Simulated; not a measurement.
# AlAs: a jump of Li

Theory: DFT PBE, scalar-relativistic, plane waves, PAW. Run with 420 eV cutoff, 2×3×3 k-mesh, shifted by half a step, Gaussian smearing of 0.02 eV, no spin polarisation.

Host crystal, relaxed:

```
Al As
1.0
     4.04165    0.00000    0.00000
    -2.02083    3.50017    0.00000
     0.00000    0.00000    6.64117
Al As
2 2
Cartesian
  0.0000 2.3334 0.0046
  2.0208 1.1667 3.3252
  0.0000 2.3334 2.4925
  2.0208 1.1667 5.8130
```

In a supercell of 12 host sites, interstitial Li hops to an equivalent place, moving 3.32 Å between the relaxed ends. Climbing-image nudged elastic band at fixed cell with images 0 (start) to 6 (end), the path measured over all atoms, converged to 0.05 eV/Å; the order of the saddle wasn't checked, and the small cell leaves errors of about a tenth of an eV.

Supercell rows in host cell vectors: 0 0 -1; 1 2 0; 1 -1 0. Li was set at (0.000, 0.000, 0.179) of the host cell.

At the relaxed start Li has 3 As at 2.65 Å, 2 Al at 2.78 Å, 1 Al at 2.79 Å.

A cell with an odd number of electrons and no spin polarisation is a metal by construction and may be lower with spin.

Problem. What barrier does the band give, and what surrounds the atom at the top?

Solution. 0.58 eV at image 3, where Li has 3 As at 2.36 Å, 3 Al at 2.51 Å.

Cost: 1 run of about 6.3 core-minutes, on Arm Neoverse V2 (shared hosts).